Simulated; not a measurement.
Input for the program (plane-wave DFT, PAW):

```yaml
crystal:
  lattice:
    - [0.0, 2.423990925, 2.423990925]
    - [2.326450925, 0.09754, 2.326450925]
    - [2.423990925, 2.423990925, 0.0]
  atoms:
    - { symbol: "Y", position: [-0.0035514677, 0.0106544032, -0.0035514677] }
    - { symbol: "N", position: [0.5035514677, 0.4893455968, 0.5035514677] }
basis:
  ecutwfc: 420
kpoints:
  mp_grid: { grid: [12, 12, 12] }
hamiltonian:
  xc: pbesol
scf:
  occupations: { method: gaussian, width: 0.05 }
output:
  forces: true
  stress: true
  eigenvalues: true
```

Run as
```bash
dft run input.yaml --threads 1 --pin off --max-ram 1331MiB --backend cpu --events-out ev --progress --plain --runs-dir out
```

These are results of an electronic-structure code, DFT PBEsol, scalar-relativistic, plane waves, PAW, not measurements.

Abridged output:

```
Pseudopotentials: kind: paw
Pseudopotential: Y, paw, valence charge 11, recommended cutoff 420 eV (normal)
Pseudopotential: N, paw, valence charge 5, recommended cutoff 420 eV (normal)
Functional definition: PBEsol
Crystal: 2 atoms, lattice volume = 26.766 Å³
Basis set: ecut = 420 eV, 525 PW (Γ), exchange–correlation on 48×48×48 points (8 copies of the dense FFT grid, shifted against one another)
Bands: 12, of which v1, the nominal top of the filled ones, is band 8 counted from 1 (7 counted from 0)
Symmetry: 6 space group operations
Space group: R3m (ITA 160), of the structure as read, at distance tolerance 3.0e-5 Å
k-points: 189 of 1728 (time reversal used)
Initial density: superposition of atomic densities (neutral atoms: chi_scale 0, normalization atom), corrected by the library's trained network
Initial wavefunctions: pseudopotential atomic-orbital guess
Functional: x = pbesol(κ = 0.804, μ = 0.12345679), c = pbesol(β = 0.046)
SCF iter   1: F=—  HF=-4177.129724 eV  |F-HF|=—  |Δ(HF+E_count)|=         —  Δρ=1.50e-2  dr2=6.99e-2  ethr=1.77e-3  ⟨swp⟩=5.3  Hψ=11776  notcnv=0
SCF iter   2: F=—  HF=-4177.115807 eV  |F-HF|=—  |Δ(HF+E_count)|=   1.39e-2  Δρ=3.45e-3  dr2=4.35e-3  ethr=4.37e-4  ⟨swp⟩=2.0  Hψ=4245  notcnv=0
SCF iter   3: F=—  HF=-4177.114967 eV  |F-HF|=—  |Δ(HF+E_count)|=   8.40e-4  Δρ=6.43e-4  dr2=6.37e-5  ethr=2.72e-5  ⟨swp⟩=2.0  Hψ=2733  notcnv=0
SCF iter   4: F=—  HF=-4177.114968 eV  |F-HF|=—  |Δ(HF+E_count)|=   1.37e-6  Δρ=1.12e-4  dr2=2.44e-6  ethr=3.98e-7  ⟨swp⟩=2.2  Hψ=3137  notcnv=0
SCF iter   5: F=-4177.114969 eV  HF=-4177.114969 eV  |F-HF|=8.95e-9  |Δ(HF+E_count)|=   6.28e-7  Δρ=1.29e-5  dr2=3.21e-8  ethr=1.53e-8  ⟨swp⟩=2.8  Hψ=3622  notcnv=0
SCF iter   6: F=-4177.114969 eV  HF=-4177.114969 eV  |F-HF|=2.77e-10  |Δ(HF+E_count)|=   1.50e-8  Δρ=1.32e-6  dr2=4.28e-10  ethr=2.01e-10  ⟨swp⟩=2.0  Hψ=7091  notcnv=0
SCF 1 converged in 6 iterations: F = -4177.114969 eV  dr2 = 4.28e-10
SCF converged after 6 iterations
Free energy (F): -4177.114969 eV
Harris-Foulkes:  -4177.114969 eV  (|F-HF|=2.77e-10)
Internal energy: -4177.114922 eV  (E = F + TS)
E sigma→0 (E₀):  -4177.114945 eV
Entropy (-TS):   -0.000047 eV (-0.024 meV/atom)
Fermi energy:    13.231272 eV
--- Per-component energies (eV) ---
  E_band       = -29.230172
  E_kinetic    = 441.495800
  E_local      = -561.739919  (includes V_loc(G=0)·N_el)
  E_nonlocal   = 97.012638
  E_hartree    = 173.347806
  E_xc         = -234.867321
  E_vxc        = -279.004239  (∫ρ·V_xc dr)
  E_paw        = -2895.822320  (= ΣΔE_a)
  E_vpaw       = -73.690130  (= ΣTr[D̂ρ^β])
  E_aug_tail   = 0.000096  (compensation charges beyond the density's cutoff)
  E_ewald      = -1196.718572
  E_core_change = 0.176872  (= ΣΔE_core)
  E_smearing   = -0.000047  (= −TS)
--- Forces (eV/Å), atoms counted from 1 ---
  atom   1  Y     -0.05324682     0.05324682    -0.05324682
  atom   2  N      0.05324835    -0.05324835     0.05324835
--- Stress (GPa, compression-positive) ---
       13.042751      -4.680664       4.680664
       -4.680664      13.042751      -4.680664
        4.680664      -4.680664      13.042751
  P = ⅓ Tr σ = 13.0428 GPa (130.428 kbar)
--- Band table (eV; the first three rows and the last of 189) ---
  k-point 0: bands = ["-27.2312", "-6.8368", "-6.8368", "-6.7740", "0.0347", "12.9998", "12.9998", "13.2308", "15.9784", "15.9784", "16.8035", "18.1996"]
  k-point 1: bands = ["-27.2199", "-6.9576", "-6.8407", "-6.7885", "0.1936", "12.5282", "12.7146", "12.9906", "16.1290", "16.1747", "16.9751", "18.5426"]
  k-point 2: bands = ["-27.1890", "-7.2797", "-6.8513", "-6.8132", "0.6102", "11.5343", "12.0906", "12.4390", "16.4467", "16.6820", "17.4257", "19.4183"]
  k-point 188: bands = ["-27.0122", "-7.9695", "-7.3874", "-7.1803", "1.3481", "10.2622", "11.3554", "11.5182", "17.3882", "17.4722", "21.3474", "21.5335"]
```

The run converged.

The PBEsol single point behind this (2 atoms in its input) took 9.6 s on one thread (processor not recorded). The program was a development build.
